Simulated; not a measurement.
**Two runs on LaSb**

Structure from Materials Project entry mp-1065 (possibly hypothetical), not relaxed further.

First run: DFT, PBEsol, PAW with the program's default frozen-core files, scalar-relativistic.

Command: `dft run input.yaml --threads 1 --pin off --max-ram 2048MiB --backend cpu --events-out ev --progress --plain --runs-dir out` The run took about 7.5 s on 1 thread of a shared machine.

```yaml
crystal:
  lattice:
    - [0.0, 3.2811892911, 3.2811892911]
    - [3.2811892911, 0.0, 3.2811892911]
    - [3.2811892911, 3.2811892911, 0.0]
  atoms:
    - { symbol: La, position: [0.0, 0.0, 0.0] }
    - { symbol: Sb, position: [0.5, 0.5, 0.5] }
kpoints:
  mp_grid: { grid: [9, 9, 9] }
  band_path:
    path:
      - [0.0, 0.0, 0.0]
      - [0.5, 0.0, 0.5]
      - [0.625, 0.25, 0.625]
      - [0.375, 0.375, 0.75]
      - [0.0, 0.0, 0.0]
      - [0.5, 0.5, 0.5]
      - [0.5, 0.25, 0.75]
      - [0.5, 0.0, 0.5]
    npoints: 5
scf:
  occupations: { method: fermi_dirac, width: 0.05 }
hamiltonian:
  xc: pbesol
  pseudopotentials: { kind: paw }
output:
  forces: true
  stress: true
  eigenvalues: true
  efg: { contact_densities: true }
  write_density: true
  write_potential: true
  elf: true
  volumetric_format: npy
```

Result: converged; pressure -2.60 GPa; no gap on the k mesh; 6 SCF iterations.

No spin–orbit coupling, which matters for the heavy atoms here.

The input is then changed:

```diff
@@ -8,5 +8,5 @@
     - { symbol: Sb, position: [0.5, 0.5, 0.5] }
 kpoints:
-  mp_grid: { grid: [9, 9, 9] }
+  mp_grid: { grid: [6, 6, 6] }
   band_path:
     path:
@@ -22,4 +22,5 @@
 scf:
   occupations: { method: fermi_dirac, width: 0.05 }
+  mixing: { algorithm: msr1, beta: 0.05 }
 hamiltonian:
   xc: pbesol
```

(1) What does the second run give?

Answers

(1) It converged; energy at zero smearing +3.0 meV/atom from the first run; pressure -2.56 GPa; no gap on the k mesh; 9 SCF iterations.
